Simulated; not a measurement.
# MnSe (Fm-3m): further runs, part 2 of 2

Earlier steps stand in the parts before.

## Step 3: Band structure, PBEsol, collinear spin, ferromagnetic start

Input file input.yaml:

```yaml
crystal:
  lattice:
    - [0.0, 2.7342916492, 2.7342916492]
    - [2.7342916492, 0.0, 2.7342916492]
    - [2.7342916492, 2.7342916492, 0.0]
  atoms:
    - { symbol: Se, position: [0.5, 0.5, 0.5] }
    - { symbol: Mn, position: [0.0, 0.0, 0.0], spin: 4.0 }
hamiltonian:
  xc: pbesol
  pseudopotentials: { kind: paw }
magnetization:
  spin_polarized: true
kpoints:
  mp_grid: { grid: [8, 8, 8] }
  band_path:
    path:
      - [[0.0, 0.0, 0.0], [0.5, 0.0, 0.5], [0.5, 0.25, 0.75], [0.375, 0.375, 0.75], [0.0, 0.0, 0.0], [0.5, 0.5, 0.5], [0.625, 0.25, 0.625], [0.5, 0.25, 0.75], [0.5, 0.5, 0.5], [0.375, 0.375, 0.75]]
      - [[0.625, 0.25, 0.625], [0.5, 0.0, 0.5]]
    npoints: 14
scf:
  occupations: { method: fermi_dirac, width: 0.05 }
  n_extra_bands: 6
output:
  forces: true
  stress: true
  eigenvalues: true
  fatbands: false
  write_density: true
  write_potential: true
  elf: true
  volumetric_format: npy
```

Potentials or basis: built-in PAW.

Command:

```console
> dft run input.yaml --threads 2 --pin off --max-ram 5632MiB --backend cpu --events-out ev --progress --plain --runs-dir out
```

Standard output:

```text
Warning: RAYON_NUM_THREADS=2 ignored (pool sized by the plan → 2); use --threads N
scf.n_extra_bands = 6 over 16 filled bands (N_el = 31.0): the run solves 22 bands
Engine: dft, aarch64-unknown-linux-gnu
Pseudopotentials: kind: paw
Pseudopotential: Se, paw, valence charge 16, recommended cutoff 420 eV (normal), Se.paw
Pseudopotential: Mn, paw, valence charge 15, recommended cutoff 420 eV (normal), Mn.paw
Functional definition: PBEsol
  exchange = pbesol_x
  correlation = pbesol_c
Crystal: 2 atoms, lattice volume = 40.885 Å³
Basis set: ecut = 420 eV, 821 PW (Γ), exchange–correlation on 54×54×54 points (8 copies of the dense FFT grid, shifted against one another)
Bands: 22, of which v1, the nominal top of the filled ones, is band 16 counted from 1 (15 counted from 0)
[... 57 lines left out ...]
  E_core_change = 1.178101  (= ΣΔE_core)
  E_smearing   = -0.005678  (= −TS)
  E_closure    = -0.000000  (closes the sum)
  Σ components = -9293.345412   (vs F -9293.345412, Δ=0.00e0)
--- Forces (eV/Å), atoms counted from 1 ---
  atom   1  Se    -0.00000000    -0.00000000     0.00000000
  atom   2  Mn    -0.00000000     0.00000000     0.00000000
  max |Σ_I F_I| component: 2.83e-30 eV/Å
--- Stress (GPa, compression-positive) ---
       -6.228557       0.000000       0.000000
        0.000000      -6.228557       0.000000
       -0.000000      -0.000000      -6.228557
  P = ⅓ Tr σ = -6.2286 GPa (-62.286 kbar)
--- Band table (eV; the first three rows and the last of 58) ---
  k-point 0 ↑: bands = ["-70.9558", "-39.8292", "-39.8292", "-39.8292", "-37.1949", "-37.1949", "-37.1887", "-37.1887", "-37.1887", "-3.6836", "7.3755", "7.3755", "7.3755", "7.4565", "7.4565", "9.3057", "9.3057", "9.3057", "11.6187", "18.9739", "18.9739", "18.9739"]
  k-point 1 ↑: bands = ["-70.9558", "-39.8298", "-39.8293", "-39.8293", "-37.1947", "-37.1947", "-37.1886", "-37.1886", "-37.1886", "-3.5477", "7.0893", "7.1497", "7.1497", "7.4417", "7.4417", "8.3963", "9.6596", "9.6596", "12.7526", "17.7483", "18.6989", "18.6989"]
  k-point 2 ↑: bands = ["-70.9557", "-39.8313", "-39.8298", "-39.8298", "-37.1944", "-37.1944", "-37.1886", "-37.1885", "-37.1885", "-3.1837", "5.8148", "6.6593", "6.6593", "7.5728", "7.5728", "8.0038", "10.3175", "10.3175", "13.7239", "17.2956", "17.2993", "17.2993"]
  k-point 28 ↓: bands = ["-66.4170", "-37.1727", "-37.1722", "-37.1678", "-37.1678", "-37.1674", "-35.3675", "-35.3675", "-35.3652", "-2.1491", "6.3290", "6.3290", "6.9031", "11.6501", "11.6501", "11.7239", "12.0007", "12.0454", "15.9880", "17.6037", "18.4136", "18.4136"]
```

bands.tsv:

```text
# k_distance	band_0_up	band_1_up	band_2_up	band_3_up	band_4_up	band_5_up	band_6_up	band_7_up	band_8_up	band_9_up	band_10_up	band_11_up	band_12_up	band_13_up	band_14_up	band_15_up	band_16_up	band_17_up	band_18_up	band_19_up	band_20_up	band_21_up	band_0_dn	band_1_dn	band_2_dn	band_3_dn	band_4_dn	band_5_dn	band_6_dn	band_7_dn	band_8_dn	band_9_dn	band_10_dn	band_11_dn	band_12_dn	band_13_dn	band_14_dn	band_15_dn	band_16_dn	band_17_dn	band_18_dn	band_19_dn	band_20_dn	band_21_dn
[... 161 lines left out ...]
7.375403	-81.778546	-50.655962	-50.653781	-50.653781	-48.017970	-48.017557	-48.011845	-48.011009	-48.011009	-13.229987	-5.661210	-3.858193	-3.237158	-3.237158	-3.171089	-2.937778	-2.937778	-2.569600	0.103341	4.887432	10.071375	10.883150	-77.239954	-47.995247	-47.994858	-47.991192	-47.990369	-47.990369	-46.191939	-46.188984	-46.188984	-13.035860	-5.307846	-2.934479	-2.934479	-0.732319	0.636771	1.221352	1.221352	1.227179	1.683015	6.412744	10.523052	11.980994
```

It took 4.4 s on 2 threads of Arm Neoverse V2, shared host; peak memory 0.38 GiB.

What came out:

- Free energy: -9293.3454 eV
- Pressure: -6.2 GPa
- Band gap on the k mesh: none (metal or under the smearing width)
- Net moment: 4.69 μB per cell
- Absolute moment: 4.69 μB per cell
- Site moments: Se +0.10; Mn +4.26 μB

Levels at the corners of the path, in eV from the Fermi level:
Spin up:
```tsv
point	band 15	band 16	band 17	band 18	band 19	band 20	band 21	band 22
Γ	-3.37	-1.52	-1.52	-1.52	0.80	8.15	8.15	8.15
X	-3.17	-2.94	-2.94	-2.57	0.10	4.89	10.07	10.88
W	-2.81	-2.81	-2.71	-2.33	3.65	5.73	6.96	6.96
K	-3.00	-2.75	-2.52	-1.50	1.83	5.92	8.30	8.42
Γ	-3.37	-1.52	-1.52	-1.52	0.80	8.15	8.15	8.15
L	-3.05	-2.73	0.32	0.32	2.33	4.82	4.82	7.57
U	-3.00	-2.75	-2.52	-1.50	1.83	5.92	8.30	8.42
W	-2.81	-2.81	-2.71	-2.33	3.65	5.73	6.96	6.96
L	-3.05	-2.73	0.32	0.32	2.33	4.82	4.82	7.57
K	-3.00	-2.75	-2.52	-1.50	1.83	5.92	8.30	8.42
U	-3.00	-2.75	-2.52	-1.50	1.83	5.92	8.30	8.42
X	-3.17	-2.94	-2.94	-2.57	0.10	4.89	10.07	10.88
```
Spin down:
```csv
point,band 11,band 12,band 13,band 14,band 15,band 16
Γ,-1.31,-1.31,-1.31,0.23,0.23,0.23
X,-5.31,-2.93,-2.93,-0.73,0.64,1.22
W,-4.49,-4.49,-3.92,0.83,0.83,0.90
K,-4.90,-4.54,-3.05,0.18,1.11,1.16
Γ,-1.31,-1.31,-1.31,0.23,0.23,0.23
L,-6.11,-3.01,-3.01,1.00,1.00,1.16
U,-4.90,-4.54,-3.05,0.18,1.11,1.16
W,-4.49,-4.49,-3.92,0.83,0.83,0.90
L,-6.11,-3.01,-3.01,1.00,1.00,1.16
K,-4.90,-4.54,-3.05,0.18,1.11,1.16
U,-4.90,-4.54,-3.05,0.18,1.11,1.16
X,-5.31,-2.93,-2.93,-0.73,0.64,1.22
```

Caveat: a cell with one magnetic atom can't hold antiferromagnetic order, which such compounds often take; semilocal functionals often make such compounds metallic where correlation or magnetic order opens a gap, which also shifts bond lengths; the PAW data sets come from PBE, with cores solved anew for the run's functional, which leaves a small shift of forces and pressure.

## Step 4: Band structure, PBEsol, non-collinear spin, ferromagnetic start, spin-orbit coupling

Changes to input.yaml since step 3:

```diff
@@ -7,10 +7,11 @@
     - { symbol: Se, position: [0.5, 0.5, 0.5] }
-    - { symbol: Mn, position: [0.0, 0.0, 0.0], spin: 4.0 }
+    - { symbol: Mn, position: [0.0, 0.0, 0.0], spin: 3.999, spin_axis: [2.309, 2.309, 2.309] }
 hamiltonian:
   xc: pbesol
-  pseudopotentials: { kind: paw }
+  pseudopotentials: { kind: paw_fr }
 magnetization:
-  spin_polarized: true
+  noncollinear: true
+  spin_orbit: true
 kpoints:
-  mp_grid: { grid: [8, 8, 8] }
+  mp_grid: { grid: [6, 6, 6] }
   band_path:
@@ -27,6 +28,2 @@
   eigenvalues: true
-  fatbands: false
-  write_density: true
-  write_potential: true
-  elf: true
-  volumetric_format: npy
+  fatbands: true
```

Command:

```console
> dft run input.yaml --threads 2 --pin off --max-ram 5632MiB --backend cpu --events-out ev --progress --plain --runs-dir out
```

It took 29 s on 2 threads of Arm Neoverse V2, shared host; peak memory 0.53 GiB.

Results (log left out):

- Free energy: -9293.6526 eV
- Pressure: -6.7 GPa
- Band gap on the k mesh: none (metal or under the smearing width)
- Net moment: 4.63 μB per cell
- Absolute moment: 4.63 μB per cell

Levels at the corners of the path, in eV from the Fermi level:
| point | band 28 | band 29 | band 30 | band 31 | band 32 | band 33 | band 34 | band 35 |
| --- | --- | --- | --- | --- | --- | --- | --- | --- |
| Γ | -1.39 | -1.31 | -1.25 | -1.20 | 0.18 | 0.20 | 0.21 | 0.27 |
| X | -2.94 | -2.91 | -2.88 | -2.56 | -0.76 | 0.10 | 0.61 | 1.17 |
| W | -2.82 | -2.78 | -2.69 | -2.32 | 0.78 | 0.81 | 0.88 | 1.14 |
| K | -2.99 | -2.74 | -2.51 | -1.51 | 0.15 | 1.07 | 1.15 | 1.22 |
| Γ | -1.39 | -1.31 | -1.25 | -1.20 | 0.18 | 0.20 | 0.21 | 0.27 |
| L | -2.95 | -2.72 | 0.22 | 0.40 | 0.98 | 0.98 | 1.13 | 2.32 |
| U | -2.99 | -2.74 | -2.51 | -1.51 | 0.15 | 1.07 | 1.15 | 1.22 |
| W | -2.82 | -2.78 | -2.69 | -2.32 | 0.78 | 0.81 | 0.88 | 1.14 |
| L | -2.95 | -2.72 | 0.22 | 0.40 | 0.98 | 0.98 | 1.13 | 2.32 |
| K | -2.99 | -2.74 | -2.51 | -1.51 | 0.15 | 1.07 | 1.15 | 1.22 |
| U | -2.99 | -2.74 | -2.51 | -1.51 | 0.15 | 1.07 | 1.15 | 1.22 |
| X | -2.94 | -2.91 | -2.88 | -2.56 | -0.76 | 0.10 | 0.61 | 1.17 |

Moments on the atoms (μB; x, y, z):
```
Se  0.07 0.07 0.07
Mn  2.28 2.28 2.28
```

Caveat: a cell with one magnetic atom can't hold antiferromagnetic order, which such compounds often take; semilocal functionals often make such compounds metallic where correlation or magnetic order opens a gap, which also shifts bond lengths; the PAW data sets come from PBE, with cores solved anew for the run's functional, which leaves a small shift of forces and pressure; the thresholds are loose for stress. With open d or f shells a metallic result of PBEsol can be an artefact of self-interaction; +U or a hybrid may open a gap.

## Step 5: The reference run

An earlier run on the cell as given: functional PBE; potentials or basis built-in PAW; cutoff 420 eV (not typed: the program's choice for these potentials); k mesh 8 × 8 × 8; occupations fermi-dirac, width 0.05 eV; collinear spin, ferromagnetic start; starting moments [0.0, 4.0] μB.

- Pressure: -2.5 GPa
- Band gap on the k mesh: none (metal or under the smearing width)
- Net moment: 4.71 μB per cell
- Absolute moment: 4.71 μB per cell
- Site moments: Se +0.10; Mn +4.28 μB

## Step 6: The runs side by side

| task | level | spin | k mesh | points for each segment of the path | gap on the mesh (eV) | pressure (GPa) | moment (μB) |
| --- | --- | --- | --- | --- | --- | --- | --- |
| band structure | LDA | non-collinear, ferromagnetic start, SOC | 6 × 6 × 6 | 14 | none | -10.1 | 4.53 |
| band structure | PBEsol | collinear, ferromagnetic start | 8 × 8 × 8 | 14 | none | -6.2 | 4.69 |
| band structure | PBEsol | non-collinear, ferromagnetic start, SOC | 6 × 6 × 6 | 14 | none | -6.7 | 4.63 |
| single point | PBE | collinear, ferromagnetic start | 8 × 8 × 8 | - | none | -2.5 | 4.71 |

Alike in all rows: potentials or basis built-in PAW; cell as given; cutoff (eV) 420; smearing fermi-dirac 0.05 eV.

The pressure there spans -10.1 GPa (LDA) to -2.5 GPa (PBE); a positive pressure means that this level wants a larger cell, a negative one a smaller.

Caveats: a cell with one magnetic atom can't hold antiferromagnetic order, which such compounds often take; semilocal functionals often make such compounds metallic where correlation or magnetic order opens a gap, which also shifts bond lengths; the PAW data sets come from PBE, with cores solved anew for the run's functional, which leaves a small shift of forces and pressure (some runs); the thresholds are loose for stress (some runs).

Total energies depend on the potentials used, so only differences within one code and one set of settings carry meaning.
